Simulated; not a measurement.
**Relativity in TlI**

```yaml
crystal:
  lattice:
    - [4.23821, 0.00000, 0.00000]
    - [0.00000, 4.23821, 0.00000]
    - [0.00000, 0.00000, 4.23821]
  atoms:
    - { symbol: Tl, position: [0.00000, 0.00000, 0.00000] }
    - { symbol: I, position: [0.50000, 0.50000, 0.50000] }
```

Atoms are numbered in the order listed.

Structure from Materials Project entry mp-23197 (possibly hypothetical), not relaxed further.

One fixed cell is solved with PBE by full-potential LAPW under different relativistic treatments. Pressure is positive in compression.

Settings: a Γ-centred 6×6×6 k mesh, Fermi–Dirac smearing of 0.01 eV, basis error target 0.5 meV/atom, no spin polarisation.

Gaps under 0.4 eV may close at points that the mesh misses.

| setting | P (GPa) | gap on the k mesh (eV) |
| --- | --- | --- |
| scalar-relativistic | 0.61 | 1.71 |
| non-relativistic | 1.66 | ? |
| with spin–orbit coupling | 0.45 | ? |
| scalar-relativistic, point nuclei | 0.61 | 1.72 |

Problem. Give the missing entry: row "with spin–orbit coupling", column "gap on the k mesh (eV)".

Solution. 0.87.

Problem. Give the missing entry: row "non-relativistic", column "gap on the k mesh (eV)".

Solution. 0.18.

Time and hardware: 4 timed runs behind this (inputs of 2 atoms) took 7.3 to 94 s of wall time each, on one thread (processor not recorded). The program was a development build.
